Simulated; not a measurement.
Input, command and steps of a relaxation.

```yaml
crystal:
  lattice:
    - [-3.2889344056, 3.2889344056, 2.6789268622]
    - [3.2889344056, -3.2889344056, 2.6789268622]
    - [3.2889344056, 3.2889344056, -2.6789268622]
  atoms:
    - { symbol: Mn, position: [0.25, 0.25, 0.0], spin: 2.73 }
    - { symbol: Mn, position: [0.75, 0.75, 0.0], spin: 2.73 }
    - { symbol: Sn, position: [0.6650019986, 0.1650019986, 0.8300039972] }
    - { symbol: Sn, position: [0.1650019986, 0.3349980014, 0.5] }
    - { symbol: Sn, position: [0.3349980014, 0.8349980014, 0.1699960028] }
    - { symbol: Sn, position: [0.8349980014, 0.6650019986, 0.5] }
basis:
  ecutwfc: 420
kpoints:
  mp_grid: { grid: [8, 8, 8] }
hamiltonian:
  xc: pbe
scf:
  occupations: { method: gaussian, width: 0.1 }
output:
  forces: true
  stress: true
  eigenvalues: true
  populations: true
magnetization:
  spin_polarized: true
relax:
  adjacent_minimum: "off"
  f_tol: 0.01
  max_steps: 30
  cell: { stress_tol: 0.1, fix: [volume] }
```

```bash
dft run input.yaml --threads 1 --pin off --max-ram 2560MiB --backend cpu --events-out ev --progress --plain --runs-dir out
```

Method: DFT PBE, scalar-relativistic, plane waves, PAW.

The volume is held at 0.97 times that of the relaxed cell.

Of 4 frames 3 are shown, positions in Å and forces in eV/Å; the SCF threshold varies from step to step. Steps run on the plane waves of an earlier cell, with a Pulay correction in the pressure. The basis is chosen afresh for the last frame, the zero of the energies, and at times for earlier ones too; energy and pressure step there, also at an unchanged geometry. The mark taken_back stands on steps that the optimiser undid.

```xyz
6
Lattice="-3.2889 3.2889 2.6789 3.2889 -3.2889 2.6789 3.2889 3.2889 -2.6789" Properties=species:S:1:pos:R:3:forces:R:3 pbc="T T T" step=1 free_energy_over_end_meV_per_atom=0.14 pressure_GPa=2.29
Mn    0.0000    0.0000    1.3395    0.0000    0.0000    0.0000
Mn    0.0000    0.0000    4.0184    0.0000    0.0000    0.0000
Sn    1.0854    4.3743    0.0000   -0.0410   -0.0410    0.0000
Sn    2.2036    1.0854    0.0000    0.0410   -0.0410    0.0000
Sn    2.2036   -1.0854    2.6789    0.0410    0.0410    0.0000
Sn    1.0854    2.2036    2.6789   -0.0410    0.0410    0.0000
6
Lattice="-3.2860 3.2860 2.6838 3.2860 -3.2860 2.6838 3.2860 3.2860 -2.6838" Properties=species:S:1:pos:R:3:forces:R:3 pbc="T T T" step=2 free_energy_over_end_meV_per_atom=0.85 pressure_GPa=2.09 taken_back
Mn    0.0000    0.0000    1.3419    0.0000    0.0000    0.0000
Mn    0.0000    0.0000    4.0257    0.0000    0.0000    0.0000
Sn    1.0677    4.3537    0.0000    0.1051    0.1051    0.0000
Sn    2.2183    1.0677    0.0000   -0.1051    0.1051    0.0000
Sn    2.2183   -1.0677    2.6838   -0.1051   -0.1051    0.0000
Sn    1.0677    2.2183    2.6838    0.1051   -0.1051    0.0000
6
Lattice="-3.2877 3.2877 2.6810 3.2877 -3.2877 2.6810 3.2877 3.2877 -2.6810" Properties=species:S:1:pos:R:3:forces:R:3 pbc="T T T" step=4 free_energy_over_end_meV_per_atom=0.00 pressure_GPa=2.22
Mn    0.0000    0.0000    1.3405    0.0000    0.0000    0.0000
Mn    0.0000    0.0000    4.0215    0.0000    0.0000    0.0000
Sn    1.0803    4.3680    0.0000   -0.0013   -0.0013    0.0000
Sn    2.2074    1.0803    0.0000    0.0013   -0.0013    0.0000
Sn    2.2074   -1.0803    2.6810    0.0013    0.0013    0.0000
Sn    1.0803    2.2074    2.6810   -0.0013    0.0013    0.0000
```

Time: 2.6 min on 1 thread of Intel(R) Xeon(R) Platinum 8488C (Sapphire Rapids) (shared host), peak memory 0.88 GiB.

Only parallel moments were tried here.